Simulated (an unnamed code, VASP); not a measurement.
Li: VASP beside the unnamed code

```
Li
1.0
     3.13161    0.00000    0.00000
    -1.56580    2.71205    0.00000
     0.00000    0.00000    5.12673
Li
2
Direct
  0.33333 0.66667 0.25000
  0.66667 0.33333 0.75000
```

Change from the starting cell: volume scaled by 1.02, PAW files.

Alike in both runs: task electric field gradients; functional PBE; k mesh 15 × 15 × 8; occupations fermi-dirac, width 0.08 eV; no spin polarisation.

|  | VASP | unnamed code |
| --- | --- | --- |
| version | VASP 6.6.1 | unnamed code |
| potentials or method | VASP PAW PBE potentials, release 64 (Li_sv) | PAW with the unnamed code's default frozen-core files, scalar-relativistic |
| plane-wave cutoff (eV) | 520 | 420 |
| valence electrons in the cell | 6 | 6 |

```tsv
	VASP	unnamed code	unnamed code less VASP
Vzz of the field gradient on the site that differs most (V/Å²)	0.0	0.0	0.00
```

How long it took:

- unnamed code: 2.6 s of wall time on 1 thread of an Arm Neoverse V2, started by `dft run input.yaml --threads 1 --pin off --max-ram 3072MiB --backend cpu --events-out ev --progress --plain --runs-dir out`.

Each run was timed once on a shared host, so it is rough. A run may also have computed things that aren't shown. The unnamed code was a development build. These times show the scale of the cost.
